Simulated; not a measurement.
# C: a faulty run and its cure

The input below was meant for crystalline C, with PBE, plane waves and PAW.

```yaml
crystal:
  lattice:
    - [0.0, 2.127, 3.348]
    - [1.228, 0.0, 3.348]
    - [1.228, 2.127, 0.0]
  atoms:
    - { symbol: C, position: [0.16667, 0.83333, 0.16667] }
    - { symbol: C, position: [0.83333, 0.16667, 0.83333] }
basis:
  ecutwfc: 420
kpoints:
  mp_grid: { grid: [14, 14, 14] }
hamiltonian:
  xc: pbe
scf:
  occupations: { method: gaussian, width: 0.02 }
  smearing: 0.1
output:
  forces: true
  stress: true
  eigenvalues: true
```

The program printed:

```text
Error: YAML parse error: error: line 17 column 3: unknown field `smearing`, expected one of max_iter, algorithm, n_extra_bands, self_checks, convergence, lower_state_search, omitted_lower_state_checks, lower_solution_reach, mixing, occupations, eigensolver, initial_density, exx
  --> <input>:17:3
   |
15 | scf:
16 |   occupations: { method: gaussian, width: 0.02 }
17 |   smearing: 0.1
   |   ^ unknown field `smearing`, expected one of max_iter, algorithm, n_extra_bands, self_checks, convergence, lower_state_search, omitted_lower_state_checks, lower_solution_reach, mixing, occupations, eigensolver, initial_density, exx
18 | output:
19 |   forces: true
   |
```

**Question.** Why did this happen?

**Answer.** The fault is a key that the program doesn't know. The parser takes only the keys that it knows. The cure is the key removed, its setting being given under the right name.

Mended input, as a difference:

```diff
 scf:
-  smearing: 0.1
```

Result of the mended run: a gap on the mesh of 0.36 eV, a largest force of 0.031 eV/Å.

This form isn't the element's structure at ambient conditions.